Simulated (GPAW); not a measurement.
# Ag (P6_3/mmc) in GPAW: settings compared

Aim: see how the results for Ag move with the level of theory and the settings. Levels: PBEsol, LDA. Tasks: band structure, equation of state.

All numbers are computed with GPAW 26.7.0; they aren't measurements. Logs are shortened: lines on timing, memory, paths and dates and some standing lists are left out, and cuts for length are marked. The log counts tension as positive stress, the text compression.

### 1 Starting point

Symmetry: P6_3/mmc, No. 194, hexagonal system. Conventional cell: a = 2.930 Å, b = 2.930 Å, c = 4.790 Å, α = 90.00°, β = 90.00°, γ = 120.00°. Ag (site symmetry -6m2) is surrounded by 12 Ag at 2.93 Å.

This isn't the form of Ag at room conditions, which is fcc.

### 2 Band structure, PBEsol

run.py reads:

```python
from ase import Atoms
from ase.dft.bandgap import bandgap
from ase.io import write
from ase.units import GPa
from gpaw import GPAW, PW, setup_paths

setup_paths.insert(0, '.')

atoms = Atoms(['Ag', 'Ag'],
              cell=[[2.93, 0.0, 0.0],
                    [-1.465, 2.5374544331, 0.0],
                    [0.0, 0.0, 4.79]],
              scaled_positions=[[0.6666666667, 0.3333333333, 0.75],
                                [0.3333333333, 0.6666666667, 0.25]],
              pbc=True)

calc = GPAW(mode=PW(600),
            xc='PBEsol',
            kpts={'size': (8, 8, 5), 'gamma': True},
            occupations={'name': 'fermi-dirac', 'width': 0.05},
            nbands=31,
            convergence={'density': 1e-05, 'energy': 1e-05},
            maxiter=150,
            txt='gpaw.txt')
atoms.calc = calc
energy = atoms.get_potential_energy()
forces = atoms.get_forces()
stress = atoms.get_stress()
calc.write('gs.gpw')
write('result.traj', atoms)
print(f'Energy: {energy:.6f} eV')
print('Forces (eV/A):')
print(forces.round(4))
print('Stress (GPa):', (stress / GPa).round(3))
print('Fermi level:', round(calc.get_fermi_level(), 4), 'eV')
print(f'Gap: {bandgap(calc)[0]:.4f} eV, direct: {bandgap(calc, direct=True)[0]:.4f} eV')

path = atoms.cell.bandpath('GMKGALHA,LM,KH', npoints=60, eps=1e-4)
bs_calc = calc.fixed_density(kpts=path, symmetry='off', nbands=44,
                             convergence={'bands': 'CBM+6.0', 'eigenstates': 1e-6}, txt='bands.txt')
bs = bs_calc.band_structure()
bs.write('bs.json')
print(f'Gap on the path: {bandgap(bs_calc)[0]:.4f} eV')
```

Potentials or basis: PAW data sets generated in the run's folder for this functional, pw.

The run is started by

```sh
$ gpaw-setup -f PBEsol Ag
$ OMP_NUM_THREADS=1 python run.py
```

gpaw.txt:

```text
__  _  _
 | _ |_)|_||  |
 |__||  | ||/\| - 26.7.0

Input parameters:
  mode=PW(ecut=600.0),
  convergence={'density': 1e-05, 'energy': 1e-05},
  kpts=MonkhorstPack(size=(8, 8, 5), gamma=True),
  maxiter=150,
  nbands=31,
  occupations=Occupations(name='fermi-dirac', width=0.05),
  xc=XC(name='PBEsol')

Diagonalizing LCAO Hamiltonian
Converting LCAO to pw mode

          Ag

        Ag

Atoms  # Å, Bohr magnetons
|   | symbol |         x |        y |        z |    initial magnetic moments |
|---|--------|-----------|----------|----------|-----------------------------|
| 0 |     Ag |  1.465000 | 0.845818 | 3.592500 | ( 0.0000,  0.0000,  0.0000) |
| 1 |     Ag | -0.000000 | 1.691636 | 1.197500 | ( 0.0000,  0.0000,  0.0000) |

Unit cell  # Å
| periodic |         x |        y |        z |  lengths |     angles |
|----------|-----------|----------|----------|----------|------------|
|      yes |  2.930000 | 0.000000 | 0.000000 | 2.930000 |  90.000000 |
|      yes | -1.465000 | 2.537454 | 0.000000 | 2.930000 |  90.000000 |
|      yes |  0.000000 | 0.000000 | 4.790000 | 4.790000 | 120.000000 |

Number of symmetries: 12
Symmetry operations  # r_c * U_cc + t_c -> r_c
|    | kind |            matrix            |
|----|------|------------------------------|
|  0 |  σ   |  1, 1, 0,  0,-1, 0,  0, 0, 1 |
|  1 |  S6  |  1, 1, 0, -1, 0, 0,  0, 0,-1 |
|  2 |  E   |  1, 0, 0,  0, 1, 0,  0, 0, 1 |
|  3 |  C2  |  1, 0, 0, -1,-1, 0,  0, 0,-1 |
|  4 |  C2  |  0, 1, 0,  1, 0, 0,  0, 0,-1 |
|  5 |  C3  |  0, 1, 0, -1,-1, 0,  0, 0, 1 |
|  6 |  S6  |  0,-1, 0,  1, 1, 0,  0, 0,-1 |
|  7 |  σ   |  0,-1, 0, -1, 0, 0,  0, 0, 1 |
|  8 |  σ   | -1, 0, 0,  1, 1, 0,  0, 0, 1 |
|  9 |  i   | -1, 0, 0,  0,-1, 0,  0, 0,-1 |
| 10 |  C3  | -1,-1, 0,  1, 0, 0,  0, 0, 1 |
| 11 |  C2  | -1,-1, 0,  0, 1, 0,  0, 0,-1 |

BZ-sampling:
  Number of BZ points: 320
  Number of IBZ points: 40

  Monkhorst-Pack size: [8, 8, 5]
  Monkhorst-Pack shift: [0.0625, 0.0625, 0.0]

K-points  # in reciprocal-cell coordinates
|     |                                coordinates |     weight |
|-----|--------------------------------------------|------------|
|   0 | (  0.00000000,   0.00000000,   0.00000000) | 0.00312500 |
|   1 | (  0.00000000,   0.00000000,   0.20000000) | 0.00625000 |
|   2 | (  0.00000000,   0.00000000,   0.40000000) | 0.00625000 |
|   3 | (  0.12500000,   0.00000000,  -0.40000000) | 0.01875000 |
|   4 | (  0.12500000,   0.00000000,  -0.20000000) | 0.01875000 |
|   5 | (  0.12500000,   0.00000000,   0.00000000) | 0.01875000 |
|   6 | (  0.12500000,   0.00000000,   0.20000000) | 0.01875000 |
|   7 | (  0.12500000,   0.00000000,   0.40000000) | 0.01875000 |
|   8 | (  0.25000000,  -0.12500000,   0.00000000) | 0.01875000 |
|   9 | (  0.25000000,  -0.12500000,   0.20000000) | 0.03750000 |
| ... |                                            |            |
|  39 | (  0.50000000,   0.50000000,   0.40000000) | 0.01875000 |

Plane wave coefficients: 1200
Cutoff: 600.0 eV

Spin-components: 1 (collinear spins)
Bands:           31
Projectors:      12
Spin-degeneracy: 2
Datatype:        complex128

Parallelization:
  kpt:    1
  domain: 1
  band:   1

Density:
  Valence electrons: 34.0
  Components: 1
  Grid points: [18 18 28]
  Charge: 0.0  # |e|

Potential:
  Grid points: [18 18 28]

species:
  Ag:
    name:    Silver
    Z:       47.0
    valence: 17
    core:    30
    charge:  0.0  # [|e|]
    compensation charges:
      type: gauss
      rc: 0.40  # [Å]
      lmax: 2
    cutoffs:
      filter: 2.35  # [Å]
      core: 2.19  # [Å]
    projectors
    | kind |    occ | energy [eV] | rcut [Å] |
    |------|--------|-------------|----------|
    |   5s |  1.000 |      -4.417 |    1.286 |
    |   4p |  6.000 |     -58.524 |    1.328 |
    |   5p |  0.000 |      -0.670 |    1.328 |
    |   4d | 10.000 |      -7.455 |    1.180 |
    |    s |        |      22.795 |    1.286 |
    |    d |        |      19.756 |    1.180 |

    Using partial waves for Ag as LCAO basis

Reference energy: -289057.935154  # eV

eigensolver:
  PPCG
  Converge bands: occupied
  niter=2

density mixing:
  MSR1-Mixer
  Pratt-step length: 0.05
  Maximum mixing coefficient: 0.75
  Old densities: 10
  SVD Regularization: 0.005
  Good broyden scale: 1.0
  Trust region scale: 1.0
  Backstep threshold: 4.0
  History deletion threshold: 6.0
  Fourier metric: weight=20.0, sigma=0.015

occupation numbers:
  Fermi-Dirac:
    width: 0.0500  # eV

poisson solver:
  ecut: 4800.0  # eV

xc functional:
  name: PBEsol with 2 nearest neighbor stencil

convergence criteria:
- Maximum integral of absolute [dens]ity change: 1e-05 electrons / valence electron
- Maximum [total energy] change in last 3 cyles: 1e-05 eV / valence electron
- Maximum integral of absolute [eigenst]ate change: 4e-08 eV^2 / valence electron
maximum number of iterations: 150

SCF iterations
|iter     | |      energy | eigst |  dens |
|---------|-|-------------|-------|-------|
|iter:   1| |   -7.354120 | -0.58 |       |
|iter:   2| |   -7.215429 | -3.29 | -1.30 |
|iter:   3| |   -6.814365 | -2.88 | -1.35 |
|iter:   4| |   -6.808437 | -4.18 | -2.11 |
|iter:   5| |   -6.806562 | -4.29 | -2.39 |
|iter:   6| |   -6.806568 | -6.84 | -3.96 |
|iter:   7| |   -6.806569c| -7.20 | -4.21 |
|iter:   8| |   -6.806569c| -8.45c| -5.19c|

Converged in 8 steps
Energy contributions relative to reference atoms: (reference = -289057.935154)

Energy contributions:
  Kinetic:          -8.859892
  Coulomb:           5.497845
  Zero:              0.353138
  External:          0.000000
  Xc:               -3.795752
  Entropy:          -0.003815
  Spinorbit:         0.000000
  ----------------------------
  Free energy:      -6.808477
  Extrapolated:     -6.806569

dipole moment: (0.000000, 0.000001, 0.000001)  # |e|*Ang

Fermi level: 7.519
Eigenvalues  # (at kpt = [0.000, 0.000, 0.000])
| band index |      eig [eV] | occ [0-2] |
|------------|---------------|-----------|
|          0 |       -47.820 |     2.000 |
|        ... |               |           |
|         10 |         3.002 |     2.000 |
|         11 |         3.225 |     2.000 |
|         12 |         3.225 |     2.000 |
|         13 |         3.553 |     2.000 |
|         14 |         3.553 |     2.000 |
|         15 |         4.508 |     2.000 |
[... 8 lines left out ...]
|         24 |        27.567 |     0.000 |
|         25 |        27.567 |     0.000 |
|        ... |               |           |
|         30 |        32.339 |     0.000 |

No gap
No difference between direct/indirect transitions

Forces  # eV/Ang
|        x |       y |        z |
|----------|---------|----------|
| -0.00000 | 0.00000 | -0.00001 |  # Ag   0
| -0.00000 | 0.00000 |  0.00001 |  # Ag   1

Stress tensor  # eV/Ang^3
|        x |        y |        z |
|----------|----------|----------|
| 0.033411 | 0.000000 | 0.000000 |
| 0.000000 | 0.033411 | 0.000000 |
| 0.000000 | 0.000000 | 0.043152 |

# Writing to gs.gpw (mode='')
```

bands.txt:

```text
Diagonalizing LCAO Hamiltonian
Converting LCAO to pw mode
convergence criteria:
- Maximum integral of absolute [eigenst]ate change: 1e-06 eV^2 / valence electron
maximum number of iterations: 150

SCF iterations
|iter     | |      energy | eigst |  dens |
|---------|-|-------------|-------|-------|
|iter:   1| |             | +0.08 |       |
[... 64 lines left out ...]
         [0.5       , 0.        , 0.125     ],
         [0.5       , 0.        , 0.        ],
         [0.33333333, 0.33333333, 0.        ],
         [0.33333333, 0.33333333, 0.1       ],
         [0.33333333, 0.33333333, 0.2       ],
         [0.33333333, 0.33333333, 0.3       ],
         [0.33333333, 0.33333333, 0.4       ],
         [0.33333333, 0.33333333, 0.5       ]])),
  maxiter=150,
  nbands=44,
  occupations=Occupations(name='fermi-dirac', width=0.05),
  symmetry=Symmetry(point_group=False, time_reversal=False),
  xc=XC(name='PBEsol')
```

Wall time 57 s (1 thread of Arm Neoverse V1, shared host); peak memory 0.25 GiB.

Results:

```
Free energy             : -6.8085 eV
Pressure                : -5.9 GPa
Band gap along the path : none (metal or under the smearing width)
```

Levels at the corners of the path, in eV from the Fermi level:
```csv
point,band 15,band 16,band 17,band 18,band 19,band 20
Γ,-3.97,-3.01,-3.01,-0.40,3.34,15.60
M,-2.83,-2.75,0.07,1.43,6.62,6.90
K,-3.14,-3.04,2.97,2.97,3.04,8.95
Γ,-3.97,-3.01,-3.01,-0.40,3.34,15.60
A,-3.31,-3.31,-3.31,-3.31,10.77,10.77
L,-2.80,-2.80,0.72,0.72,4.33,4.33
H,-2.97,-2.97,3.93,3.93,5.40,5.40
A,-3.31,-3.31,-3.31,-3.31,10.77,10.77
L,-2.80,-2.80,0.72,0.72,4.33,4.33
M,-2.83,-2.75,0.07,1.43,6.62,6.90
K,-3.14,-3.04,2.97,2.97,3.04,8.95
H,-2.97,-2.97,3.93,3.93,5.40,5.40
```

### 3 Band structure, LDA

run.py: that of step 2 with these lines changed.

```diff
@@ -4,5 +4,3 @@
 from ase.units import GPa
-from gpaw import GPAW, PW, setup_paths
-
-setup_paths.insert(0, '.')
+from gpaw import GPAW, PW
 
@@ -17,3 +15,3 @@
 calc = GPAW(mode=PW(600),
-            xc='PBEsol',
+            xc='LDA',
             kpts={'size': (8, 8, 5), 'gamma': True},
```

Potentials or basis: the program's PAW data sets (release 1.2.1) made for this functional, pw.

The run is started by

```sh
$ OMP_NUM_THREADS=1 python run.py
```

Wall time 53 s (1 thread of Arm Neoverse V1, shared host); peak memory 0.25 GiB.

Results (log left out):

```yaml
Free_energy: -7.7016 eV
Pressure: -10.2 GPa
Band_gap_along_the_path: none (metal or under the smearing width)
```

Stress tensor (GPa, compression positive):
```
 -9.72   0.00   0.00
  0.00  -9.72   0.00
  0.00   0.00 -11.22
```

Levels at the corners of the path, in eV from the Fermi level:
| point | band 15 | band 16 | band 17 | band 18 | band 19 | band 20 |
| --- | --- | --- | --- | --- | --- | --- |
| Γ | -3.96 | -3.00 | -3.00 | -0.38 | 3.29 | 15.68 |
| M | -2.82 | -2.74 | 0.09 | 1.41 | 6.57 | 6.89 |
| K | -3.13 | -3.03 | 2.93 | 2.93 | 3.07 | 8.93 |
| Γ | -3.96 | -3.00 | -3.00 | -0.38 | 3.29 | 15.68 |
| A | -3.30 | -3.30 | -3.30 | -3.30 | 10.76 | 10.76 |
| L | -2.79 | -2.79 | 0.73 | 0.73 | 4.28 | 4.28 |
| H | -2.96 | -2.96 | 3.93 | 3.93 | 5.43 | 5.43 |
| A | -3.30 | -3.30 | -3.30 | -3.30 | 10.76 | 10.76 |
| L | -2.79 | -2.79 | 0.73 | 0.73 | 4.28 | 4.28 |
| M | -2.82 | -2.74 | 0.09 | 1.41 | 6.57 | 6.89 |
| K | -3.13 | -3.03 | 2.93 | 2.93 | 3.07 | 8.93 |
| H | -2.96 | -2.96 | 3.93 | 3.93 | 5.43 | 5.43 |

### 4 Equation of state, LDA

run.py reads:

```python
from ase import Atoms
from ase.eos import EquationOfState
from ase.io import Trajectory
from ase.units import GPa
from gpaw import GPAW, PW

atoms = Atoms(['Ag', 'Ag'],
              cell=[[2.93, 0.0, 0.0],
                    [-1.465, 2.5374544331, 0.0],
                    [0.0, 0.0, 4.79]],
              scaled_positions=[[0.6666666667, 0.3333333333, 0.75],
                                [0.3333333333, 0.6666666667, 0.25]],
              pbc=True)

traj = Trajectory('eos.traj', 'w')
volumes, energies = [], []
for x in [0.94, 0.96, 0.98, 1.0, 1.02, 1.04, 1.06]:
    a = atoms.copy()
    a.set_cell(atoms.cell * x**(1 / 3), scale_atoms=True)
    calc = GPAW(mode=PW(600),
                xc='LDA',
                kpts={'size': (8, 8, 5), 'gamma': True},
                occupations={'name': 'fermi-dirac', 'width': 0.05},
                nbands=31,
                convergence={'density': 1e-05, 'energy': 1e-05},
                maxiter=150,
                txt=f'eos-{x:.2f}.txt')
    a.calc = calc
    energies.append(a.get_potential_energy(force_consistent=True))
    volumes.append(a.get_volume())
    p = -a.get_stress()[:3].mean() / GPa
    calc.write(f'eos-{x:.2f}.gpw')
    traj.write(a)
    print(f'{x:.2f} {volumes[-1]:10.4f} A^3 {energies[-1]:14.6f} eV {p:9.3f} GPa', flush=True)

v0, e0, B = EquationOfState(volumes, energies, eos='birchmurnaghan').fit()
print(f'V0 = {v0:.4f} A^3, E0 = {e0:.6f} eV, B0 = {B / GPa:.2f} GPa')
```

The run is started by

```sh
$ OMP_NUM_THREADS=1 python run.py
```

Run time: 3.1 min. Hardware: 1 thread of Arm Neoverse V1, shared host; peak memory 0.31 GiB.

It converged, with:

```yaml
Equilibrium_volume: "16.13 Å³/atom (rough: see the caveat)"
Bulk_modulus_at_fixed_shape_and_positions: 136 GPa (rough)
```

Energy against volume, from the lowest point:
| volume (Å³/atom) | energy (meV/atom) |
| --- | --- |
| 16.738 | 0.00 |
| 17.094 | 12.62 |
| 17.450 | 29.71 |
| 17.806 | 50.64 |
| 18.162 | 74.86 |
| 18.518 | 101.90 |
| 18.875 | 131.33 |

Caveat: the minimum lies near or beyond the end of the volumes run; the cell was scaled at fixed shape and fractional positions, which overstates the stiffness of a crystal with free parameters, most of all of layers and chains.

### 5 The runs side by side

```csv
task,level,potentials or basis,band path,band points,pressure (GPa)
band structure,PBEsol,"PAW data sets generated in the run's folder for this functional, pw","GMKGALHA,LM,KH",60,-5.9
band structure,LDA,"the program's PAW data sets (release 1.2.1) made for this functional, pw","GMKGALHA,LM,KH",60,-10.2
equation of state,LDA,"the program's PAW data sets (release 1.2.1) made for this functional, pw",-,-,-
```

Alike in all rows: no spin polarisation; cell as given; k mesh 8 × 8 × 5; cutoff (eV) 600; smearing fermi-dirac 0.05 eV.

Caveats: the minimum lies near or beyond the end of the volumes run (some runs); the cell was scaled at fixed shape and fractional positions, which overstates the stiffness of a crystal with free parameters, most of all of layers and chains (some runs).

Absolute energies hang on the potentials; compare differences alone.
